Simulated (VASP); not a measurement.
# Find the fault: InSe, vacuum levels of a slab or layer

InSe, sheet, 4 atoms in the cell. LDA; PAW potentials Se, In_d (LDA set).

The run ends normally, but its results are wrong: energy higher by 222.8 meV/atom; face levels off by up to 3.178 eV; gap on the mesh 0.659 in place of 1.675 eV.

The input:

INCAR:
```
SYSTEM = InSe
ALGO     = Normal         ! electronic algorithm
AMIN     = 0.01         
DIPOL    = 0.5 0.5 0.5  
EDIFF    = 1E-6           ! SCF threshold, eV
ENCUT    = 310            ! plane-wave cutoff, eV
GGA      = CA             ! functional
IDIPOL   = 3            
ISMEAR   = 0              ! smearing method
KPAR     = 4            
LASPH    = .True.         ! aspherical terms in the spheres
LCHARG   = .False.        ! write CHGCAR
LDIPOL   = .True.       
LREAL    = .False.        ! projectors in reciprocal space
LVACPOTAV= .True.       
LVHAR    = .True.       
LWAVE    = .False.        ! write WAVECAR
NELM     = 120            ! most SCF steps
PREC     = Accurate       ! precision mode
SIGMA    = 0.05           ! smearing width, eV
```

KPOINTS:
```
Automatic mesh
0
Gamma
  9 9 1
  0 0 0
```

POSCAR:
```
InSe
1.0
    3.9551948290      0.0000000000      0.0000000000
    1.9775974145      3.4252991989      0.0000000000
    0.0000000000      0.0000000000      7.7959319850
Se In
2 2
Direct
    0.0000000000      0.0000000000      0.8396599659
    0.0000000000      0.0000000000      0.1603400341
    0.6666666667      0.6666666667      0.3242470293
    0.6666666667      0.6666666667      0.6757206403
```

Commands:
```
cat potpaw_LDA.64/Se/POTCAR potpaw_LDA.64/In_d/POTCAR > POTCAR
mpirun -np 4 vasp_std > vasp.out
```

## Answer

Cause: vacuum far too thin.

Vacuum (Å): 2.5 becomes 15.

Changes that mend it:
```
(POSCAR)
-    0.0000000000      0.0000000000      7.7959319850
+    0.0000000000      0.0000000000     20.2959319850
-    0.0000000000      0.0000000000      0.8396599659
-    0.0000000000      0.0000000000      0.1603400341
-    0.6666666667      0.6666666667      0.3242470293
-    0.6666666667      0.6666666667      0.6757206403
+    0.0000000000      0.0000000000      0.6304678196
+    0.0000000000      0.0000000000      0.3695321804
+    0.6666666667      0.6666666667      0.4324909934
+    0.6666666667      0.6666666667      0.5674965880
```

The working inputs serve as the yardstick here. Their own meshes and cutoffs needn't be converged.

Run times: 3 timed runs behind this took 3.3 s to 5.6 min of wall time each, on 4 MPI ranks of Intel Xeon 6975P-C (Granite Rapids). Among them: LDA relaxation, 5.6 min. The hosts were shared, so the times are rough.
